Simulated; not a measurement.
**SbPd3: what symmetry allows forces and stress to be**

```yaml
crystal:
  lattice:
    - [3.99072, 0.00000, 0.00000]
    - [0.00000, 4.11151, 0.00000]
    - [0.00000, 0.00000, 3.99072]
  atoms:
    - { symbol: Sb, position: [0.00000, 0.01330, 0.00000] }
    - { symbol: Pd, position: [0.00000, 0.50599, 0.50000] }
    - { symbol: Pd, position: [0.50000, 0.97471, 0.50000] }
    - { symbol: Pd, position: [0.50000, 0.50599, 0.00000] }
```

These are results of DFT PBE, scalar-relativistic, plane waves, PAW, not measurements.

Cutoff 420 eV; k points 10×10×10 on the computed 4-atom cell (Γ-centred); Gaussian smearing, width 0.10 eV; no spin polarisation.

This distorted cell has space group P4mm, with 8 operations.

Without a calculation: in which directions can each atom feel a force?

A force must be left unchanged by every operation that keeps its atom in place, so it lies in the space that those operations leave fixed. Atoms that the group maps onto each other feel forces of one size.
```
atom site symmetry operations at the site equivalent to atom allowed force (Cartesian)
 Sb1            4mm                       8                   1   along (0.00, 1.00, 0.00)
 Pd2           2mm.                       4                   2   along (0.00, 1.00, 0.00)
 Pd3            4mm                       8                   3   along (0.00, 1.00, 0.00)
 Pd4           2mm.                       4                   2   along (0.00, 1.00, 0.00)
```

That leaves 3 independent force components of 12, tied by 1 condition that the forces sum to zero, so 2 remain. A relaxation in this cell that keeps the symmetry moves the atoms in these directions alone.

And the stress tensor?

It must be invariant under the point group, which leaves 2 independent components: yz, xz, xy vanish; xx = zz.

Do the computed values obey this?

Yes. Forces (eV/Å):
```
Sb1  0.000  0.014  0.000
Pd2  0.000 -0.456  0.000
Pd3  0.000  0.897  0.000
Pd4  0.000 -0.456  0.000
```

Stress (GPa, compression positive, xx yy zz yz xz xy): 4.19 2.31 4.19 0.00 0.00 0.00. The program imposes the same operations on density, forces and stress, so this confirms the analysis and is no independent test of the calculation.

The PBE single point behind this (4 atoms in its input) took 27 s of wall time on one thread (processor not recorded). The program was a development build.
